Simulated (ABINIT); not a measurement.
SbAs:

```xyz
2
Lattice="2.0327 1.1736 3.7166 -2.0327 1.1736 3.7166 0.0000 -2.3472 3.7166" Properties=species:S:1:pos:R:3 pbc="T T T"
Sb    0.0000    0.0000    8.5954
As    0.0000    0.0000    2.5544
```

The cell is a database's computed one.

| Quantity | Value |
| --- | --- |
| Program | ABINIT 10.8.3 (patched build) |
| Task | single point |
| Functional | PBE |
| Potentials or basis | JTH PAW PBE v2.0 |
| Cutoff | 435 eV |
| k mesh | 8 × 8 × 8 |
| Occupations | fermi-dirac, width 0.05 eV |
| Spin | no spin polarisation |

On this cell: pressure 1.1 GPa; largest force 0.175 eV/Å; band gap on the k mesh none (metal or under the smearing width).

The same run follows on a disturbed copy (atoms moved at random, drawn with an rms of 0.05 Å):

```
Sb As
1.0
     2.03271    1.17359    3.71659
    -2.03271    1.17359    3.71659
     0.00000   -2.34718    3.71659
Sb As
1 1
Direct
  0.77321 0.74806 0.78539
  0.22505 0.23383 0.22833
```

**Question.** What does the disturbed cell give?

**Answer.** The energy (extrapolated to zero smearing) moves by +6.8 meV/atom; pressure 0.8 GPa; largest force 0.366 eV/Å; band gap on the k mesh none (metal or under the smearing width).

Forces in eV/Å, atoms in the order of the input:
```
Sb  -0.277  0.220 -0.095
As   0.277 -0.220  0.095
```

Stress tensor (GPa, compression positive):
```
 1.62 -0.58  1.28
-0.58  0.79 -1.05
 1.28 -1.05  0.14
```

Timing: of two timed runs behind this (PBE single point; inputs of 2 atoms), the shorter took 1.9 min of wall time and the longer 7.1 min, on one thread of Intel Xeon at 2.5 GHz (Skylake/Cascade Lake). Launch command: `abinit run.abi > log 2>&1`. The hosts were shared with other jobs.
